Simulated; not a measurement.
**NaH₂N: ¹⁴N nuclear quadrupole resonance**

Cell: an entry of the Crystallography Open Database (COD) whose atoms were relaxed with PBE, the cell held.

```
CELL_PARAMETERS angstrom
0.00000 4.47450 5.22800
4.03050 0.00000 5.22800
4.03050 4.47450 0.00000
ATOMIC_POSITIONS crystal
Na 0.85622 0.85622 0.14378
Na 0.14378 0.14378 0.85622
Na 0.39378 0.39378 0.10622
Na 0.10622 0.10622 0.39378
H 0.70855 0.42726 0.21072
H 0.65347 0.21072 0.42726
H 0.21072 0.65347 0.70855
H 0.42726 0.70855 0.65347
H 0.54145 0.82274 0.03928
H 0.59653 0.03928 0.82274
H 0.03928 0.59653 0.54145
H 0.82274 0.54145 0.59653
N 0.76205 0.23795 0.23795
N 0.23795 0.76205 0.76205
N 0.48795 0.01205 0.01205
N 0.01205 0.48795 0.48795
```

Atoms are numbered from 1 in the order listed; like atoms form one site, named after its first atom.

The numbers come from a DFT calculation (PBE, plane waves and PAW, scalar-relativistic, 420 eV cutoff, Γ-centred 6×6×6 k-points, Fermi–Dirac smearing 0.02 eV).

¹⁴N: I = 1, Q = 20.44 mb (year-2017 value). Static lattice, zero field.

(1) At which frequencies do the ¹⁴N NQR lines lie?

## Answers

(1) For I = 1 the lines are ν± = (3/4)|C_Q|(1 ± η/3) and ν₀ = |C_Q|η/2.

```json
{"site": "N", "atoms": "13, 14, 15, 16", "V_zz (10²¹ V/m²)": "-7.15", "C_Q (MHz)": "-3.53", "η": "0.83", "line frequencies (MHz)": "1.47, 1.92, 3.38"}
```

The entry's hydrogen positions were far off; the other atoms hardly move on relaxation.

The relaxation (5 steps) took 64 s of wall time (64 s of CPU time) and 0.64 GiB at its peak, on 1 thread of Arm Neoverse V2 (aarch64; 8 cores open to the job, memory cap 2.5 GiB, no GPU), a shared host with a load of 0.4 a core.
